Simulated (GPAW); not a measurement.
The system is TaRu.

```
CELL_PARAMETERS angstrom
1.65412 -2.34161 0.00000
1.65412 2.34161 0.00000
0.00000 0.00000 4.16242
ATOMIC_POSITIONS crystal
Ta 0.50000 0.50000 0.50000
Ru 0.00000 0.00000 0.00000
```

The cell comes from a database or a generator and needn't be the stable form of this composition.

Base run:

```yaml
Program: GPAW 26.7.0
Functional: revPBE
Potentials_or_basis: the program's PAW data sets (release 1.2.1) made for this functional
Cutoff: 600 eV
Basis: pw
k_mesh: 10 × 10 × 7
Occupations: fermi-dirac, width 0.05 eV
Spin: no spin polarisation
```

Its results: band gap on the k mesh none (metal or under the smearing width); pressure 2.4 GPa.

Q: After a change of settings the same cell gave: band gap on the k mesh none (metal or under the smearing width); pressure 3.6 GPa. Which change was it?
A. functional from revPBE to BLYP; potentials or basis from the program's PAW data sets (release 1.2.1) made for this functional to PAW data sets generated in the run's folder for this functional
B. functional from revPBE to RPBE
C. functional from revPBE to LDA
D. functional from revPBE to SCAN; potentials or basis from the program's PAW data sets (release 1.2.1) made for this functional to GPAW PAW data sets (gpaw-data 1.2.1)

A: B.

Cost: 9 timed runs behind this (inputs of 2 atoms) needed 35 s to 2.4 min of wall time each (median 40 s), on one thread of Intel Xeon 6975P-C (Granite Rapids). For example: BLYP single point, 35 s; LDA single point, 39 s; RPBE single point, 40 s; SCAN single point, 2.4 min. The times give a sense of scale, and aren't a controlled comparison. The hosts were shared, so the times are rough.
